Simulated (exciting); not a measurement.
# SnS2 (Berndtite-2T) (P-3m1) in exciting: further runs

One crystal, SnS2 (Berndtite-2T), is run at these levels: LDA, LDA-PZ; tasks: band structure, optical spectrum, density of states.

Everything below comes from runs of exciting sodium. Logs are shortened: lines on timing, memory, paths and dates and some standing lists are left out, and cuts for length are marked.

## Step 1: The crystal as given

The structure is trigonal, space group P-3m1 (No. 164). The conventional cell has a = 3.639 Å, b = 3.639 Å, c = 5.868 Å, α = 90.00°, β = 90.00°, γ = 120.00°. Around Sn (site symmetry -3m) lie 6 S at 2.56 Å. S (site symmetry 3m) has 3 Sn at 2.56 Å as nearest neighbours.

## Step 2: Band structure, LDA (volume scaled by 1.08)

run_exciting.py

```python
import subprocess
import xml.etree.ElementTree as ET
from ase.io import read
from ase.units import Bohr

atoms = read("SnS2.xyz")
rmt = {'Sn': 2.3, 'S': 1.9}  # bohr
tasks = """
<groundstate do="fromscratch" ngridk="8 8 5" rgkmax="6.5" gmaxvr="14" lmaxapw="10" lmaxmat="10" lmaxvr="8" xctype="LDA_PW" stype="Gaussian" swidth="0.00367493" nempty="2" ValenceRelativity="iora*" epsengy="1e-05" epspot="1e-05" maxscl="60" outputlevel="normal" cfdamp="0.1"/>
<properties>
  <bandstructure>
    <plot1d>
      <path steps="80">
        <point coord="0 0 0" label="G"/>
        <point coord="0.5 0 0" label="M"/>
        <point coord="0.3333333333 0.3333333333 0" label="K"/>
        <point coord="0 0 0" label="G"/>
        <point coord="0 0 0.5" label="A"/>
        <point coord="0.5 0 0.5" label="L"/>
        <point coord="0.3333333333 0.3333333333 0.5" label="H"/>
        <point coord="0 0 0.5" label="A" breakafter="true"/>
        <point coord="0.5 0 0.5" label="L"/>
        <point coord="0.5 0 0" label="M" breakafter="true"/>
        <point coord="0.3333333333 0.3333333333 0" label="K"/>
        <point coord="0.3333333333 0.3333333333 0.5" label="H"/>
      </path>
    </plot1d>
  </bandstructure>
  <dos nwdos="300" winddos="-0.6 0.5" inttype="tetra" ngrdos="100" nsmdos="2"/>
  <chargedensityplot>
    <plot3d>
      <box grid="19 19 31">
        <origin coord="0 0 0"/>
        <point coord="1 0 0"/>
        <point coord="0 1 0"/>
        <point coord="0 0 1"/>
      </box>
    </plot3d>
  </chargedensityplot>
  <elfplot>
    <plot3d>
      <box grid="19 19 31">
        <origin coord="0 0 0"/>
        <point coord="1 0 0"/>
        <point coord="0 1 0"/>
        <point coord="0 0 1"/>
      </box>
    </plot3d>
  </elfplot>
  <exccplot>
    <plot3d>
      <box grid="19 19 31">
        <origin coord="0 0 0"/>
        <point coord="1 0 0"/>
        <point coord="0 1 0"/>
        <point coord="0 0 1"/>
      </box>
    </plot3d>
  </exccplot>
</properties>
"""

root = ET.Element("input")
ET.SubElement(root, "title").text = "SnS2"
structure = ET.SubElement(root, "structure", speciespath="./", tshift="false")
crystal = ET.SubElement(structure, "crystal", scale="1.0")
for vector in atoms.cell / Bohr:
    ET.SubElement(crystal, "basevect").text = " ".join(f"{x:.12f}" for x in vector)
symbols = atoms.get_chemical_symbols()
for element in dict.fromkeys(symbols):
    species = ET.SubElement(structure, "species", speciesfile=element + ".xml", rmt=str(rmt[element]))
    for symbol, position in zip(symbols, atoms.get_scaled_positions(wrap=False)):
        if symbol == element:
            ET.SubElement(species, "atom", coord=" ".join(f"{x:.12f}" for x in position))
root.extend(ET.fromstring("<tasks>" + tasks + "</tasks>"))
ET.indent(root)
ET.ElementTree(root).write("input.xml")
subprocess.run(["exciting_smp"], check=True)
```

SnS2.xyz

```xyz
3
Lattice="3.7335614820 0.0000000000 0.0000000000 -1.8667807410 3.2333590900 0.0000000000 0.0000000000 0.0000000000 6.0204833131" Properties=species:S:1:pos:R:3 pbc="T T T"
Sn     0.0000000000      0.0000000000      0.0000000000
S      1.8667807412      1.0777863632      4.5153624848
S     -0.0000000002      2.1555727268      1.5051208283
```

Potentials or basis: all-electron LAPW+lo, shipped species files, valence relativity iora*.

Started as:

```console
$ OMP_NUM_THREADS=1 python run_exciting.py
```

The program printed:

```text
================================================================================
EXCITING SODIUM started
[... 10 lines left out ...]

 Lattice vectors (cartesian) :
      7.0554086750      0.0000000000      0.0000000000
     -3.5277043375      6.1101631466      0.0000000000
      0.0000000000      0.0000000000     11.3770646069

 Reciprocal lattice vectors (cartesian) :
      0.8905487402      0.5141585549     -0.0000000000
      0.0000000000      1.0283171098      0.0000000000
      0.0000000000     -0.0000000000      0.5522677003

 Unit cell volume                           :     490.4618201254
 Brillouin zone volume                      :       0.5057482627

 Species :    1 (Sn)
     parameters loaded from                 :    Sn.xml
     name                                   :    tin
     nuclear charge                         :     -50.00000000
     electronic charge                      :      50.00000000
     atomic mass                            :  216395.09200000
     muffin-tin radius                      :       2.30000000
     # of radial points in muffin-tin       :     400

     atomic positions (lattice) :
       1 :   0.00000000  0.00000000  0.00000000

 Species :    2 (S)
     parameters loaded from                 :    S.xml
     name                                   :    sulphur
     nuclear charge                         :     -16.00000000
     electronic charge                      :      16.00000000
     atomic mass                            :   58452.74216000
     muffin-tin radius                      :       1.90000000
     # of radial points in muffin-tin       :     300

     atomic positions (lattice) :
       1 :   0.66666667  0.33333333  0.75000000
       2 :   0.33333333  0.66666667  0.25000000

 Total number of atoms per unit cell        :       3

 Spin treatment                             :    spin-unpolarised

 Number of Bravais lattice symmetries       :      24
 Number of crystal symmetries               :      12

 k-point grid                               :       8    8    5
 Total number of k-points                   :      40
 k-point set is reduced with crystal symmetries

 R^MT_min * |G+k|_max (rgkmax)              :       6.50000000
 Species with R^MT_min                      :       2 (S)
 Maximum |G+k| for APW functions            :       3.42105263
 Maximum |G| for potential and density      :      14.00000000

 G-vector grid sizes                        :      32    32    54
 Total number of G-vectors                  :   22719

 Maximum angular momentum used for
     APW functions                          :      10
     computing H and O matrix elements      :      10
     potential and density                  :       8
     inner part of muffin-tin               :       2

 Total nuclear charge                       :     -82.00000000
 Total electronic charge                    :      82.00000000
 Total core charge                          :      50.00000000
 Total valence charge                       :      32.00000000

 Number of empty states                     :       2
 Total number of valence states             :      19

 Maximum Hamiltonian size                   :     367
 Maximum number of plane-waves              :     342
 Total number of local-orbitals             :      25

 Exchange-correlation type                  :       3
     Perdew-Wang, Phys. Rev. B 45, 13244 (1992)

 Smearing scheme                            :    Gaussian
 Smearing width                             :       0.00367493

 Using multisecant Broyden potential mixing
[... 16 lines left out ...]
+ SCF iteration number :    1                                                  +
++++++++++++++++++++++++++++++++++++++++++++++++++++++++++++++++++++++++++++++++
 Total energy                               :     -6963.08389361
 _______________________________________________________________
 Fermi energy                               :         0.13645926
 Kinetic energy                             :      7301.62995914
 Coulomb energy                             :    -14055.95635882
 Exchange energy                            :      -201.47475763
 Correlation energy                         :        -7.28273630

 DOS at Fermi energy (states/Ha/cell)       :         0.00000000

 Electron charges :
     core                                   :        50.00000000
     core leakage                           :         0.00145148
     valence                                :        32.00000000
     interstitial                           :         7.60922733
     charge in muffin-tin spheres :
                  atom     1    Sn          :        47.07577171
                  atom     2     S          :        13.65750048
                  atom     3     S          :        13.65750048
     total charge in muffin-tins            :        74.39077267
     total charge                           :        82.00000000

 Estimated fundamental gap                  :         0.06055738
        valence-band maximum at    1      0.0000  0.0000  0.0000
     conduction-band minimum at   30      0.5000  0.0000  0.4000

++++++++++++++++++++++++++++++++++++++++++++++++++++++++++++++++++++++++++++++++
+ SCF iteration number :    2                                                  +
++++++++++++++++++++++++++++++++++++++++++++++++++++++++++++++++++++++++++++++++
 Total energy                               :     -6968.21461871
 _______________________________________________________________
 Fermi energy                               :         0.14125694
 Kinetic energy                             :      7297.48536255
 Coulomb energy                             :    -14056.93359305
 Exchange energy                            :      -201.48449800
 Correlation energy                         :        -7.28189020

 DOS at Fermi energy (states/Ha/cell)       :         0.00000000

 Electron charges :
     core                                   :        50.00000000
     core leakage                           :         0.00145366
     valence                                :        32.00000000
     interstitial                           :         7.68234582
     charge in muffin-tin spheres :
                  atom     1    Sn          :        47.21894000
                  atom     2     S          :        13.54935709
                  atom     3     S          :        13.54935709
     total charge in muffin-tins            :        74.31765418
     total charge                           :        82.00000000
[... 339 lines left out ...]
++++++++++++++++++++++++++++++++++++++++++++++++++++++++++++++++++++++++++++++++
+ SCF iteration number :   13                                                  +
++++++++++++++++++++++++++++++++++++++++++++++++++++++++++++++++++++++++++++++++
 Total energy                               :     -6969.81174197
 _______________________________________________________________
 Fermi energy                               :         0.14165278
 Kinetic energy                             :      7296.09464303
 Coulomb energy                             :    -14057.14922487
 Exchange energy                            :      -201.47619417
 Correlation energy                         :        -7.28096596

 DOS at Fermi energy (states/Ha/cell)       :         0.00000000

 Electron charges :
     core                                   :        50.00000000
     core leakage                           :         0.00144304
     valence                                :        32.00000000
     interstitial                           :         7.72235389
     charge in muffin-tin spheres :
                  atom     1    Sn          :        47.28824958
                  atom     2     S          :        13.49469826
                  atom     3     S          :        13.49469826
     total charge in muffin-tins            :        74.27764611
     total charge                           :        82.00000000

 Estimated fundamental gap                  :         0.04115704
        valence-band maximum at    2      0.1250  0.0000  0.0000
     conduction-band minimum at   30      0.5000  0.0000  0.4000

 RMS change in effective potential (target) :  0.132347E-07  ( 0.100000E-04)
 Absolute change in total energy   (target) :  0.862414E-06  ( 0.100000E-04)
 Charge distance                   (target) :  0.373892E-08  ( 0.100000E-04)

++++++++++++++++++++++++++++++++++++++++++++++++++++++++++++++++++++++++++++++++
| Convergency criteria checked for the last 2 iterations                       +
| Convergence targets achieved. Performing final SCF iteration                 +
++++++++++++++++++++++++++++++++++++++++++++++++++++++++++++++++++++++++++++++++
 Total energy                               :     -6969.81173940
 _______________________________________________________________
 Fermi energy                               :         0.14165278
 Kinetic energy                             :      7296.09464414
 Coulomb energy                             :    -14057.14922347
 Exchange energy                            :      -201.47619410
 Correlation energy                         :        -7.28096596

 DOS at Fermi energy (states/Ha/cell)       :         0.00000000

 Electron charges :
     core                                   :        50.00000000
     core leakage                           :         0.00144304
     valence                                :        32.00000000
     interstitial                           :         7.72235391
     charge in muffin-tin spheres :
                  atom     1    Sn          :        47.28824957
                  atom     2     S          :        13.49469826
                  atom     3     S          :        13.49469826
     total charge in muffin-tins            :        74.27764609
     total charge                           :        82.00000000

 Estimated fundamental gap                  :         0.04115704
        valence-band maximum at    2      0.1250  0.0000  0.0000
     conduction-band minimum at   30      0.5000  0.0000  0.4000

++++++++++++++++++++++++++++++++++++++++++++++++++++++++++++++++++++++++++++++++
[... 12 lines left out ...]
| EXCITING SODIUM stopped                                                      =
================================================================================
```

Wall time 2.7 min (1 thread of Arm Neoverse V2, shared host); peak memory 0.18 GiB.

The run converged, but some of its settings lie outside the range that counts as converged (typed here: nempty = 2; cfdamp = 0.1), so its numbers aren't taken as properties of the crystal.

What came out:

```
Band gap on the k mesh                            : 1.12 eV, indirect (least direct gap 1.30 eV)
Band gap along the path                           : 1.07 eV, indirect (least direct gap 1.30 eV)
All electrons inside the program's atomic spheres : Sn 47.29; S 13.49 (radii Sn 2.3, S 1.9 bohr)
```

Caveat: the tetrahedron DOS on this energy grid can lose part of the weight of narrow d or f bands; spin-orbit coupling is left out, which moves the levels of the heavy elements.

(Continued in part 2 of 2.)
